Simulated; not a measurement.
## InAg$_{3}$: what symmetry allows forces and stress to be

```xyz
4
Lattice="4.3159 0.0829 -0.0829 0.0829 4.3159 -0.0829 -0.0829 -0.0829 4.3159" Properties=species:S:1:pos:R:3 pbc="T T T"
In    0.1253    0.1253   -0.1253
Ag   -0.1421    2.2880    2.2712
Ag    1.9618   -0.1421    1.9450
Ag    2.3708    2.0447    0.0592
```

Theory: DFT PBE, scalar-relativistic, plane waves, PAW.

Settings: cutoff 420 eV, Γ-centred mesh 9×9×9 on the computed 4-atom cell, Gaussian smearing of 0.10 eV; no spin polarisation.

This distorted cell has space group R3, with 3 operations.

Problem. Without a calculation: in which directions can each atom feel a force?

Solution. A force must be left unchanged by every operation that keeps its atom in place, so it lies in the space that those operations leave fixed. Atoms that the group maps onto each other feel forces of one size.
```
atom site symmetry operations at the site equivalent to atom allowed force (Cartesian)
 In1             3.                       3                   1  along (0.58, 0.58, -0.58)
 Ag2              1                       1                   2              any direction
 Ag3              1                       1                   2              any direction
 Ag4              1                       1                   2              any direction
```

That leaves 4 independent force components of 12, tied by 1 condition that the forces sum to zero, so 3 remain. A relaxation in this cell that keeps the symmetry moves the atoms in these directions alone.

Problem. And the stress tensor?

Solution. It must be invariant under the point group, which leaves 2 independent components: xx = yy, xx = zz, yy = zz, yz = xz. Further linear relations between components hold in this frame.

Problem. Do the computed values obey this?

Solution. Yes. Forces (eV/Å):
```
In1 -0.179 -0.179  0.179
Ag2  0.452 -0.474 -0.201
Ag3  0.201  0.452  0.474
Ag4 -0.474  0.201 -0.452
```

Stress (GPa, compression positive, xx yy zz yz xz xy): 0.02 0.02 0.02 1.06 1.06 -1.06. The program imposes the same operations on density, forces and stress, so this confirms the analysis and is no independent test of the calculation.

Cost: the PBE single point behind this (4 atoms in its input) took 52 s of wall time on one thread (processor not recorded). The program was a development build.
